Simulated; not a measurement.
Input and command of a calculation (plane waves; scalar-relativistic PAW potentials unless the input names others):

```yaml
crystal:
  lattice:
    - [1.6051187225, 0.0, -4.2720903381]
    - [0.0, 4.1105485099, 0.0]
    - [10.1447341905, 2.055274255, 4.2615005583]
  atoms:
    - { symbol: In, position: [0.856748731, -0.1929013292, 0.3858026583] }
    - { symbol: In, position: [0.356748731, 0.0570986708, 0.8858026583] }
    - { symbol: In, position: [0.143251269, -0.3070986708, 0.6141973417] }
    - { symbol: In, position: [0.643251269, 0.4429013292, 0.1141973417] }
    - { symbol: Se, position: [0.0172344494, -0.0773606098, 0.1547212196] }
    - { symbol: Se, position: [0.5172344494, 0.1726393902, 0.6547212196] }
    - { symbol: Se, position: [0.9827655506, -0.4226393902, 0.8452787804] }
    - { symbol: Se, position: [0.4827655506, 0.3273606098, 0.3452787804] }
basis:
  ecutwfc: 420
kpoints:
  mp_grid: { grid: [6, 7, 3] }
hamiltonian:
  xc: pbesol
scf:
  occupations: { method: gaussian, width: 0.05 }
  max_iter: 60
output:
  forces: true
  eigenvalues: true
  stress: true
total_charge: 10
```

```bash
dft run input.yaml --threads 2 --pin off --max-ram 5120MiB --backend cpu --events-out ev --progress --plain --runs-dir out
```

Abridged log:
```
Warning: crystal.symmetry: narrowed to the stabiliser of the k-point mesh — unitary ops 4 → 2; excluded 2 operations that carry a point of the 6×7×3 mesh (shift [0, 0, 0]) off the mesh (the run samples exactly the mesh kpoints.mp_grid names, as under crystal.symmetry.detect: false, and its converged state has the mesh's symmetry, not the crystal's; ε∞, the Born charges and the force constants of a linear response (`dielectric:` by the response, `phonons.method: dfpt`) are averaged over those of the crystal's operations that the state keeps within a tolerance, where `mesh_tensors`, `unaveraged_ ...
Pseudopotentials: kind: paw
Pseudopotential: In, paw, valence charge 13, recommended cutoff 420 eV (normal)
Pseudopotential: Se, paw, valence charge 16, recommended cutoff 420 eV (normal)
Functional definition: PBEsol
Crystal: 8 atoms, lattice volume = 206.265 Å³
Basis set: ecut = 420 eV, 4031 PW (Γ), exchange–correlation on 64×60×150 points (8 copies of the dense FFT grid, shifted against one another)
Bands: 64, of which v1, the nominal top of the filled ones, is band 53 counted from 1 (52 counted from 0)
Symmetry: 2 space group operations
k-points: 64 of 126
Initial density: superposition of atomic densities (neutral atoms scaled as one to the charged cell's electrons: chi_scale 0, normalization atom), corrected by the library's trained network
Initial wavefunctions: pseudopotential atomic-orbital guess
Functional: x = pbesol(κ = 0.804, μ = 0.12345679), c = pbesol(β = 0.046)
SCF iter   1: F=—  HF=-43925.191073 eV  |F-HF|=—  |Δ(HF+E_count)|=         —  Δρ=2.23e-1  dr2=9.38e1  ethr=1.77e-3  ⟨swp⟩=6.0  Hψ=15941  notcnv=0  defer=3
SCF iter   2: F=—  HF=-43892.412482 eV  |F-HF|=—  |Δ(HF+E_count)|=    3.28e1  Δρ=1.23e-1  dr2=3.34e1  ethr=1.77e-3  ⟨swp⟩=3.7  Hψ=9016  notcnv=0  defer=263
SCF iter   3: F=—  HF=-43875.048790 eV  |F-HF|=—  |Δ(HF+E_count)|=    1.74e1  Δρ=2.44e-2  dr2=2.11e0  ethr=1.77e-3  ⟨swp⟩=4.6  Hψ=8262  notcnv=0  defer=263
SCF iter   4: F=—  HF=-43874.430737 eV  |F-HF|=—  |Δ(HF+E_count)|=   6.18e-1  Δρ=8.36e-3  dr2=3.31e-1  ethr=1.77e-3  ⟨swp⟩=3.0  Hψ=8659  notcnv=0  defer=280
SCF iter   5: F=—  HF=-43874.377696 eV  |F-HF|=—  |Δ(HF+E_count)|=   5.30e-2  Δρ=4.39e-3  dr2=1.06e-1  ethr=3.13e-4  ⟨swp⟩=2.7  Hψ=7698  notcnv=0  defer=280
SCF iter   6: F=—  HF=-43874.390939 eV  |F-HF|=—  |Δ(HF+E_count)|=   1.32e-2  Δρ=1.15e-3  dr2=7.03e-3  ethr=9.97e-5  ⟨swp⟩=4.0  Hψ=7751  notcnv=0  defer=280
SCF iter   7: F=—  HF=-43874.392768 eV  |F-HF|=—  |Δ(HF+E_count)|=   1.83e-3  Δρ=3.72e-4  dr2=7.48e-4  ethr=6.63e-6  ⟨swp⟩=3.0  Hψ=7647  notcnv=0  defer=280
SCF iter   8: F=—  HF=-43874.393093 eV  |F-HF|=—  |Δ(HF+E_count)|=   3.25e-4  Δρ=1.55e-4  dr2=1.47e-4  ethr=7.06e-7  ⟨swp⟩=2.0  Hψ=4401  notcnv=0  defer=280
SCF iter   9: F=—  HF=-43874.393164 eV  |F-HF|=—  |Δ(HF+E_count)|=   7.09e-5  Δρ=4.79e-5  dr2=9.12e-6  ethr=1.38e-7  ⟨swp⟩=2.9  Hψ=7147  notcnv=0  defer=280
SCF iter  10: F=—  HF=-43874.393175 eV  |F-HF|=—  |Δ(HF+E_count)|=   1.08e-5  Δρ=2.19e-5  dr2=2.13e-6  ethr=8.61e-9  ⟨swp⟩=2.0  Hψ=7496  notcnv=0  defer=280
SCF iter  11: F=—  HF=-43874.393175 eV  |F-HF|=—  |Δ(HF+E_count)|=   3.49e-7  Δρ=9.04e-6  dr2=5.66e-7  ethr=2.01e-9  ⟨swp⟩=2.0  Hψ=7218  notcnv=0  defer=280
SCF iter  12: F=-43874.393175 eV  HF=-43874.393175 eV  |F-HF|=1.19e-8  |Δ(HF+E_count)|=   1.16e-8  Δρ=3.58e-6  dr2=7.42e-8  ethr=9.43e-11  ⟨swp⟩=11.2  Hψ=21176  notcnv=0
SCF 1 converged in 12 iterations: F = -43874.393175 eV  dr2 = 7.42e-8
SCF converged after 12 iterations
Free energy (F): -43874.393175 eV
Harris-Foulkes:  -43874.393175 eV  (|F-HF|=1.19e-8)
Internal energy: -43874.380030 eV  (E = F + TS)
E sigma→0 (E₀):  -43874.386602 eV
Entropy (-TS):   -0.013145 eV (-1.643 meV/atom)
Fermi energy:    6.352951 eV
--- Forces (eV/Å), atoms counted from 1 ---
  atom   1  In    -0.87698027    -0.00341712     0.10228966
  atom   2  In     0.34207526    -0.00556796     0.01540402
  atom   3  In     0.87698027     0.00341712    -0.10228966
  atom   4  In    -0.34207526     0.00556796    -0.01540402
  atom   5  Se    -0.00431446    -0.01104548    -1.17500686
  atom   6  Se    -0.25401451    -0.01272074    -1.25264144
  atom   7  Se     0.00431446     0.01104548     1.17500686
  atom   8  Se     0.25401451     0.01272074     1.25264144
--- Stress (GPa, compression-positive) ---
        9.161324      -0.042921       1.083041
       -0.042921       7.374140      -0.006494
        1.083039      -0.006494       4.654695
  P = ⅓ Tr σ = 7.0634 GPa (70.634 kbar)
```

**Question.** What is wrong with this input?

**Answer.** The fault is a net charge on a solid that should be neutral, 10 electrons a cell too few, offset by a uniform background, so that energy and pressure hang on that convention (total_charge: not typed → 10, the first being the value of the sound run). Setting it back cures it. The run converged all the same, with a total energy on another zero, pressure 7.06 GPa (with the neutralising background of the charged cell), largest force 1.278 eV/Å, no gap on the mesh, so convergence alone doesn't show that an input is right. A reference run from the same start on usual settings converged with pressure 0.21 GPa, largest force 0.693 eV/Å, no gap on the mesh.

It took 39 s on 2 threads of Arm Neoverse V1, on a shared host, peak memory 0.85 GiB.